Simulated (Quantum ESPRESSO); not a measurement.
# Nd2O3 (P-3m1) in Quantum ESPRESSO: equation of state, part 2 of 2

Quantum ESPRESSO 7.5. The steps go on from the part before.

## (3) Single point, PBEsol, collinear spin, ferromagnetic start, 14.82 Å³/atom

pw.in reads:

```
&CONTROL
  calculation = 'scf'
  prefix = 'pwscf'
  outdir = './tmp'
  pseudo_dir = './pseudo'
  tstress = .true.
  disk_io = 'nowf'
/
&SYSTEM
  ibrav = 0
  nat = 5
  ntyp = 2
  ecutwfc = 55
  ecutrho = 440
  nbnd = 35
  input_dft = 'pbesol'
  occupations = 'smearing'
  smearing = 'fd'
  degauss = 0.00367493
  nspin = 2
  starting_magnetization(1) = 0.2143
  starting_magnetization(2) = 0
/
&ELECTRONS
  conv_thr = 1d-09
  electron_maxstep = 120
  mixing_beta = 0.3
/
ATOMIC_SPECIES
Nd   144.2420 Nd.paw.z_14.atompaw.wentzcovitch.v1.2.upf
O     15.9990 O.pbe-n-kjpaw_psl.0.1.UPF
CELL_PARAMETERS angstrom
   3.7951672720    0.0000000000    0.0000000000
  -1.8975836361    3.2867112692    0.0000000000
   0.0000000000    0.0000000000    5.9390484904
ATOMIC_POSITIONS crystal
Nd     0.3333333333    0.6666666667    0.2478600600
Nd     0.6666666667    0.3333333333    0.7521399400
O      0.0000000000    0.0000000000    0.0000000000
O      0.3333333333    0.6666666667    0.6451628400
O      0.6666666667    0.3333333333    0.3548371600
K_POINTS automatic
8 8 5 0 0 0
```

Potentials or basis: SSSP 1.3 efficiency PBE.

Started as:

```sh
$ OMP_NUM_THREADS=1 mpirun -n 2 pw.x -nk 2 -in pw.in > pw.out
```

pw.out:

```text
This program is part of the open-source Quantum ESPRESSO suite
     for quantum simulation of materials; please cite
         "P. Giannozzi et al., J. Phys.:Condens. Matter 21 395502 (2009);
         "P. Giannozzi et al., J. Phys.:Condens. Matter 29 465901 (2017);
         "P. Giannozzi et al., J. Chem. Phys. 152 154105 (2020);
     in publications or presentations arising from this work. More details at

     file Nd.paw.z_14.atompaw.wentzcovitch.v1.2.upf: wavefunction(s)  6S 0P 5D 0D 0F renormalized
     file O.pbe-n-kjpaw_psl.0.1.UPF: wavefunction(s)  2P renormalized

     IMPORTANT: XC functional enforced from input :
     Exchange-correlation= PBESOL
                           (   1   4  10   8   0   0   0)
     Any further DFT definition will be discarded
     Please, verify this is what you really want

     Message from routine setup:
     using ibrav=0 with symmetry is DISCOURAGED, use correct ibrav instead

     K-points division:     npool     =       2
     Subspace diagonalization in iterative solution of the eigenvalue problem:
     a serial algorithm will be used

     G-vector sticks info
     --------------------
     sticks:   dense  smooth     PW     G-vecs:    dense   smooth      PW
     Sum        1555     769    223                77889    27485    4295

     Using Slab Decomposition

     bravais-lattice index     =            0
     lattice parameter (alat)  =       7.1718  a.u.
     unit-cell volume          =     499.9263 (a.u.)^3
     number of atoms/cell      =            5
     number of atomic types    =            2
     number of electrons       =        46.00
     number of Kohn-Sham states=           35
     kinetic-energy cutoff     =      55.0000  Ry
     charge density cutoff     =     440.0000  Ry
     scf convergence threshold =      1.0E-09
     mixing beta               =       0.3000
     number of iterations used =            8  plain     mixing
     Exchange-correlation= PBESOL
                           (   1   4  10   8   0   0   0)

     celldm(1)=   7.171827  celldm(2)=   0.000000  celldm(3)=   0.000000
[... 106 lines left out ...]

     Generating pointlists ...
     new r_m :   0.2480 (alat units)  1.7784 (a.u.) for type    1
     new r_m :   0.2480 (alat units)  1.7784 (a.u.) for type    2

     Initial potential from superposition of free atoms

     starting charge      45.9876, renormalised to      46.0000
     Starting wfcs are   76 randomized atomic wfcs
     Checking if some PAW data can be deallocated...

     Self-consistent Calculation

     iteration #  1     ecut=    55.00 Ry     beta= 0.30
     Davidson diagonalization with overlap
     ethr =  1.00E-02,  avg # of iterations =  1.9

     total energy              =   -1184.72482272 Ry
     estimated scf accuracy    <       1.50784856 Ry
[... 91 lines left out ...]
     total magnetization       =     6.00 Bohr mag/cell
     absolute magnetization    =     6.57 Bohr mag/cell

[... 41 further cycles ...]
     iteration # 52     ecut=    55.00 Ry     beta= 0.30
     Davidson diagonalization with overlap
     ethr =  5.37E-11,  avg # of iterations =  1.9

     total energy              =   -1185.12336663 Ry
     estimated scf accuracy    <       0.00000002 Ry
[... 84 lines left out ...]
     iteration # 61     ecut=    55.00 Ry     beta= 0.30
     Davidson diagonalization with overlap
     ethr =  5.11E-12,  avg # of iterations =  2.0

     Magnetic moment per site  (integrated on atomic sphere of radius R)
     atom   1 (R=0.248)  charge=  9.2916  magn=  2.8655
     atom   2 (R=0.248)  charge=  9.2916  magn=  2.8655
     atom   3 (R=0.248)  charge=  5.9308  magn= -0.1075
     atom   4 (R=0.248)  charge=  6.1102  magn= -0.0851
     atom   5 (R=0.248)  charge=  6.1102  magn= -0.0851

     End of self-consistent calculation

 ------ SPIN UP ------------

          k = 0.0000 0.0000 0.0000 (  3453 PWs)   bands (ev):

   -24.1163 -23.9536  -7.4492  -5.0914  -5.0377  -5.0377  -4.8960  -4.8421
    -4.8421  -4.7423  -2.6347   8.0807   8.0807   8.1629   8.1629   8.2496
     8.6908  10.1212  10.1212  10.4319  12.7844  12.9572  12.9572  13.0733
    13.0733  13.0796  13.0886  13.1012  13.2043  13.2164  13.2164  13.4439
    13.4439  13.5078  15.6386
[... 307 lines left out ...]
   -23.9559 -23.9381  -7.8418  -7.5519  -5.7566  -5.2831  -5.1709  -5.0292
    -3.9513  -2.8015  -2.1489   7.4247   8.3191   8.6261   8.9287   9.2593
     9.6511   9.9183  10.1381  10.4275  12.7973  12.8606  12.8691  12.9729
    12.9897  13.0063  13.0494  13.0700  13.1062  13.2223  13.2588  13.2895
    13.3940  13.5354  15.9839

 ------ SPIN DOWN ----------

          k = 0.0000 0.0000 0.0000 (  3453 PWs)   bands (ev):

   -22.7446 -22.5565  -7.0475  -5.1995  -4.9421  -3.9998  -3.9998  -3.7821
    -3.7821  -3.6740  -2.2166   8.0957   8.0957   8.2204   8.2204   8.3032
     8.7229  10.1669  10.1669  10.4653  14.6020  14.9141  14.9141  15.1091
    15.1091  15.1439  15.1946  15.1946  15.2796  15.2961  15.3140  15.3661
    15.4877  15.4877  16.1375
[... 307 lines left out ...]
   -22.5579 -22.5365  -7.4978  -7.2042  -5.2917  -4.2977  -4.1513  -3.9969
    -3.5133  -2.2519  -1.5807   7.5109   8.3815   8.6770   8.9988   9.3410
     9.6386   9.9446  10.1925  10.4290  14.6708  14.7859  14.8739  15.0227
    15.0493  15.1147  15.1318  15.1708  15.2298  15.2679  15.3176  15.3578
    15.3816  15.4536  16.6342

     the Fermi energy is    13.0456 ev

!    total energy              =   -1185.12336667 Ry
     total all-electron energy =     -1511.664044 Ry
     estimated scf accuracy    <          6.4E-10 Ry
     smearing contrib. (-TS)   =      -0.01531679 Ry
     internal energy E=F+TS    =   -1185.10804987 Ry

     The total energy is F=E-TS. E is the sum of the following terms:
     one-electron contribution =     -43.88560074 Ry
     hartree contribution      =      63.04386413 Ry
     xc contribution           =     -50.33278680 Ry
     ewald contribution        =    -280.73227899 Ry
     one-center paw contrib.   =    -873.20124747 Ry

     total magnetization       =     6.00 Bohr mag/cell
     absolute magnetization    =     6.57 Bohr mag/cell

     convergence has been achieved in  61 iterations

     Computing stress (Cartesian axis) and pressure

          total   stress  (Ry/bohr**3)                   (kbar)     P=      -38.47
  -0.00027697  -0.00000000   0.00000000          -40.74       -0.00        0.00
  -0.00000000  -0.00027697   0.00000000           -0.00      -40.74        0.00
   0.00000000   0.00000000  -0.00023067            0.00        0.00      -33.93

=------------------------------------------------------------------------------=
   JOB DONE.
=------------------------------------------------------------------------------=
```

Run time: 13 min. Hardware: 2 MPI ranks of Intel Xeon Platinum 8375C at 2.90GHz (Ice Lake), shared host; peak memory 1.1 GiB.

Results:

```yaml
Free_energy: -16124.4248 eV
Pressure: -3.8 GPa
Band_gap_on_the_k_mesh: none (metal or under the smearing width)
Net_moment: 6.00 μB per cell
Absolute_moment: 6.57 μB per cell
Site_moments: Nd +2.87; O -0.11, -0.09 μB
Valence_electrons_inside_the_program's_atomic_spheres: Nd 9.29; O 5.93, 6.11
```

Caveat: the potentials were made for another functional, which shifts forces and pressure; the magnetic or orbital state may not be the lowest; spin-orbit coupling is left out, which moves the levels of the heavy elements; without U or exact exchange the f levels are misplaced, which can close gaps and shift moments and volumes.

## (4) Single point, PBEsol, collinear spin, ferromagnetic start, 15.12 Å³/atom

pw.in: that of step 3 with these lines changed.

```diff
@@ -32,5 +32,5 @@
 CELL_PARAMETERS angstrom
-   3.7951672720    0.0000000000    0.0000000000
-  -1.8975836361    3.2867112692    0.0000000000
-   0.0000000000    0.0000000000    5.9390484904
+   3.8213416665    0.0000000000    0.0000000000
+  -1.9106708333    3.3093789597    0.0000000000
+   0.0000000000    0.0000000000    5.9800087398
 ATOMIC_POSITIONS crystal
```

Started as:

```sh
$ OMP_NUM_THREADS=1 mpirun -n 2 pw.x -nk 2 -in pw.in > pw.out
```

Wall time 10 min (2 MPI ranks of Intel Xeon Platinum 8375C at 2.90GHz (Ice Lake), shared host); peak memory 1.1 GiB.

Results (log left out):

```yaml
Free_energy: -16124.3759 eV
Pressure: -6.5 GPa
Band_gap_on_the_k_mesh: none (metal or under the smearing width)
Net_moment: 6.00 μB per cell
Absolute_moment: 6.59 μB per cell
Site_moments: Nd +2.88; O -0.11, -0.09 μB
Valence_electrons_inside_the_program's_atomic_spheres: Nd 9.35; O 5.95, 6.12
```

Caveat: the potentials were made for another functional, which shifts forces and pressure; the magnetic or orbital state may not be the lowest; spin-orbit coupling is left out, which moves the levels of the heavy elements; without U or exact exchange the f levels are misplaced, which can close gaps and shift moments and volumes.

## (5) Single point, PBEsol, collinear spin, ferromagnetic start, 15.43 Å³/atom

pw.in: that of step 4 with these lines changed.

```diff
@@ -32,5 +32,5 @@
 CELL_PARAMETERS angstrom
-   3.8213416665    0.0000000000    0.0000000000
-  -1.9106708333    3.3093789597    0.0000000000
-   0.0000000000    0.0000000000    5.9800087398
+   3.8471623259    0.0000000000    0.0000000000
+  -1.9235811630    3.3317403067    0.0000000000
+   0.0000000000    0.0000000000    6.0204154300
 ATOMIC_POSITIONS crystal
```

Started as:

```sh
$ OMP_NUM_THREADS=1 mpirun -n 2 pw.x -nk 2 -in pw.in > pw.out
```

It took 8.7 min on 2 MPI ranks of Intel Xeon Platinum 8375C at 2.90GHz (Ice Lake), shared host; peak memory 1.1 GiB.

It converged, with:

| Property | Result |
| --- | --- |
| Free energy | -16124.3028 eV |
| Pressure | -8.9 GPa |
| Band gap on the k mesh | none (metal or under the smearing width) |
| Net moment | 6.00 μB per cell |
| Absolute moment | 6.60 μB per cell |
| Site moments | Nd +2.89; O -0.11, -0.09 μB |
| Valence electrons inside the program's atomic spheres | Nd 9.41; O 5.96, 6.14 |

Caveat: the potentials were made for another functional, which shifts forces and pressure; the magnetic or orbital state may not be the lowest; spin-orbit coupling is left out, which moves the levels of the heavy elements; without U or exact exchange the f levels are misplaced, which can close gaps and shift moments and volumes.

## (6) Single point, PBEsol, collinear spin, ferromagnetic start, 15.74 Å³/atom

pw.in: that of step 5 with these lines changed.

```diff
@@ -32,5 +32,5 @@
 CELL_PARAMETERS angstrom
-   3.8471623259    0.0000000000    0.0000000000
-  -1.9235811630    3.3317403067    0.0000000000
-   0.0000000000    0.0000000000    6.0204154300
+   3.8726409646    0.0000000000    0.0000000000
+  -1.9363204824    3.3538054551    0.0000000000
+   0.0000000000    0.0000000000    6.0602868928
 ATOMIC_POSITIONS crystal
```

Potentials or basis: SSSP 1.3 efficiency PBE.

Started as:

```sh
$ OMP_NUM_THREADS=1 mpirun -n 2 pw.x -nk 2 -in pw.in > pw.out
```

Wall time 9.3 min (2 MPI ranks of Intel Xeon Platinum 8375C at 2.90GHz (Ice Lake), shared host); peak memory 1.1 GiB.

It converged, with:

- Free energy: -16124.2081 eV
- Pressure: -11.0 GPa
- Band gap on the k mesh: none (metal or under the smearing width)
- Net moment: 6.00 μB per cell
- Absolute moment: 6.62 μB per cell
- Site moments: Nd +2.90; O -0.11, -0.09 μB
- Valence electrons inside the program's atomic spheres: Nd 9.46; O 5.98, 6.15

Caveat: the potentials were made for another functional, which shifts forces and pressure; the magnetic or orbital state may not be the lowest; spin-orbit coupling is left out, which moves the levels of the heavy elements; without U or exact exchange the f levels are misplaced, which can close gaps and shift moments and volumes.

## (7) Equation of state, PBEsol, collinear spin, ferromagnetic start

Potentials or basis: SSSP 1.3 efficiency PBE.

This step only gathers the single runs of the series.

Results:

```
Equilibrium volume                        : 14.44 Å³/atom (rough: see the caveat)
Bulk modulus at fixed shape and positions : 154 GPa (rough)
```

Energy against volume, from the lowest point:
```tsv
volume (Å³/atom)	energy (meV/atom)
14.508	0.00
14.816	4.30
15.125	14.08
15.434	28.72
15.742	47.64
```

Caveat: the potentials were made for another functional, which shifts forces and pressure; the magnetic or orbital state may not be the lowest; the minimum lies near or beyond the end of the volumes run; the cell was scaled at fixed shape and fractional positions, which overstates the stiffness of a crystal with free parameters, most of all of layers and chains; spin-orbit coupling is left out, which moves the levels of the heavy elements; without U or exact exchange the f levels are misplaced, which can close gaps and shift moments and volumes.
